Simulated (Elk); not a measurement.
A run of Elk 11.2.3 (patched build):

The input elk.in:

```
tasks
  0
  21

xctype
  3

rgkmax
  8.0

gmaxvr
  14.0

lmaxapw
  10

lmaxo
  10

nrmtscf
  1.5

nempty
  8

epspot
  1e-06

epsengy
  1e-05

maxscl
  120

stype
  3

swidth
  0.001837466

tforce
  .true.

plot1d
  8 80
  0.0 0.0 0.0
  0.5 0.0 0.0
  0.3333333333 0.3333333333 0.0
  0.0 0.0 0.0
  0.0 0.0 0.5
  0.5 0.0 0.5
  0.3333333333 0.3333333333 0.5
  0.0 0.0 0.5

sppath
  './'

avec
  8.75560598366 0.00000000000 0.00000000000
  -4.37780299183 7.58257720727 0.00000000000
  0.00000000000 0.00000000000 14.36651470124

atoms
  2
  'Te.in'
  2
  0.6666666667 0.3333333333 0.8746354400   0.000 0.000 0.000
  0.3333333333 0.6666666667 0.3746354400   0.000 0.000 0.000
  'Cd.in'
  2
  0.6666666667 0.3333333333 0.5003645600   0.000 0.000 0.000
  0.3333333333 0.6666666667 0.0003645600   0.000 0.000 0.000

ngridk
  7 7 4
```

Te.in

```
 'Te'                                       : spsymb
 'tellurium'                                : spname
  -52.0000                                  : spzn
   232600.5708                              : spmass
  0.277350E-06    2.5100    40.9670    600    : rminsp, rmt, rmaxsp, nrmt
  17                                        : nstsp
   1   0   1   2.00000  T                   : nsp, lsp, ksp, occsp, spcore
   2   0   1   2.00000  T
   2   1   1   2.00000  T
   2   1   2   4.00000  T
   3   0   1   2.00000  T
   3   1   1   2.00000  T
   3   1   2   4.00000  T
   3   2   2   4.00000  T
   3   2   3   6.00000  T
   4   0   1   2.00000  T
   4   1   1   2.00000  T
   4   1   2   4.00000  T
   4   2   2   4.00000  F
   4   2   3   6.00000  F
   5   0   1   2.00000  F
   5   1   1   2.00000  F
   5   1   2   2.00000  F
   1                                        : apword
    0.1500   0  F                           : apwe0, apwdm, apwve
   0                                        : nlx
   5                                        : nlorb
   0   2                                    : lorbl, lorbord
    0.1500   0  F                           : lorbe0, lorbdm, lorbve
    0.1500   1  F
   1   2                                    : lorbl, lorbord
    0.1500   0  F                           : lorbe0, lorbdm, lorbve
    0.1500   1  F
   2   2                                    : lorbl, lorbord
    0.1500   0  F                           : lorbe0, lorbdm, lorbve
    0.1500   1  F
   2   2                                    : lorbl, lorbord
    0.1500   0  F                           : lorbe0, lorbdm, lorbve
   -1.5022   0  T
   0   2                                    : lorbl, lorbord
    0.1500   0  F                           : lorbe0, lorbdm, lorbve
   -0.5594   0  T
```

The input Cd.in:

```
 'Cd'                                       : spsymb
 'cadmium'                                  : spname
  -48.0000                                  : spzn
   204912.7176                              : spmass
  0.288675E-06    2.5100    41.8471    600    : rminsp, rmt, rmaxsp, nrmt
  15                                        : nstsp
   1   0   1   2.00000  T                   : nsp, lsp, ksp, occsp, spcore
   2   0   1   2.00000  T
   2   1   1   2.00000  T
   2   1   2   4.00000  T
   3   0   1   2.00000  T
   3   1   1   2.00000  T
   3   1   2   4.00000  T
   3   2   2   4.00000  T
   3   2   3   6.00000  T
   4   0   1   2.00000  T
   4   1   1   2.00000  F
   4   1   2   4.00000  F
   4   2   2   4.00000  F
   4   2   3   6.00000  F
   5   0   1   2.00000  F
   1                                        : apword
    0.1500   0  F                           : apwe0, apwdm, apwve
   0                                        : nlx
   5                                        : nlorb
   0   2                                    : lorbl, lorbord
    0.1500   0  F                           : lorbe0, lorbdm, lorbve
    0.1500   1  F
   1   2                                    : lorbl, lorbord
    0.1500   0  F                           : lorbe0, lorbdm, lorbve
    0.1500   1  F
   2   2                                    : lorbl, lorbord
    0.1500   0  F                           : lorbe0, lorbdm, lorbve
    0.1500   1  F
   1   2                                    : lorbl, lorbord
    0.1500   0  F                           : lorbe0, lorbdm, lorbve
   -2.3934   0  T
   2   2                                    : lorbl, lorbord
    0.1500   0  F                           : lorbe0, lorbdm, lorbve
   -0.4270   0  T
```

Potentials or basis: APW+lo.

Run with:

```sh
$ OMP_NUM_THREADS=8 elk
```

Hardware: 8 threads of Arm Neoverse V1 (shared host).

Problem. How long does it take, and how much memory?

Solution. Wall time 52 s on 8 threads of Arm Neoverse V1, with other jobs on the host, peak memory 0.84 GiB. Counts: scf iterations 17, k points 32, basis 613.
